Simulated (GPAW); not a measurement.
The system is AlCu3.

```
Cu Al
1.0
     0.00000    2.88801    2.88801
     2.88801    0.00000    2.88801
     2.88801    2.88801    0.00000
Cu Al
3 1
Direct
  0.75000 0.75000 0.75000
  0.25000 0.25000 0.25000
  0.50000 0.50000 0.50000
  0.00000 0.00000 0.00000
```

The cell comes from a database or a generator and needn't be the stable form of this composition.

* Program: GPAW 26.7.0
* Task: relaxation of cell and atoms
* Functional: PBEsol
* Dispersion: D3(BJ)
* Potentials or basis: PAW data sets generated in the run's folder for this functional
* Cutoff: 600 eV
* Basis: pw
* k mesh: 8 × 8 × 8
* Occupations: fermi-dirac, width 0.05 eV
* Spin: no spin polarisation

At the start: pressure -5.9 GPa; volume 12.04 Å³/atom.

Q: Where does the relaxation end?

A: Over 4 steps the energy falls by 8.2 meV/atom and the volume is 11.59 Å³/atom (-3.7 %); space group Fm-3m (No. 225, to 0.05 Å).

The path:
| step | energy change (eV) | largest force (eV/Å) | pressure (GPa) | volume (Å³) |
| --- | --- | --- | --- | --- |
| 1 | 0.0000 | 0.0000 | -5.88 | 48.18 |
| 2 | -0.0076 | 0.0000 | -5.21 | 47.95 |
| 3 | -0.0325 | 0.0000 | 0.30 | 46.29 |
| 4 | -0.0326 | 0.0000 | -0.01 | 46.37 |

Final structure:
```yaml
crystal:
  lattice:
    - [0.00000, 2.85152, 2.85152]
    - [2.85152, 0.00000, 2.85152]
    - [2.85152, 2.85152, 0.00000]
  atoms:
    - { symbol: Cu, position: [0.75000, 0.75000, 0.75000] }
    - { symbol: Cu, position: [0.25000, 0.25000, 0.25000] }
    - { symbol: Cu, position: [0.50000, 0.50000, 0.50000] }
    - { symbol: Al, position: [0.00000, 0.00000, 0.00000] }
```

Caveat: with this Cu data set, volumes or pressures lay over 1.5 % or 2 GPa off other programs in two to four cells of ten; the real-space grid changes only in steps as the cell moves; pairwise dispersion overbinds metals, which lowers pressure and volume.

Timing: the PBEsol+D3(BJ) cell relaxation behind this (4 atoms in its input) took 4.1 min (wall time) on one thread of Arm Neoverse N1. The host was shared with other jobs, which can slow a run.
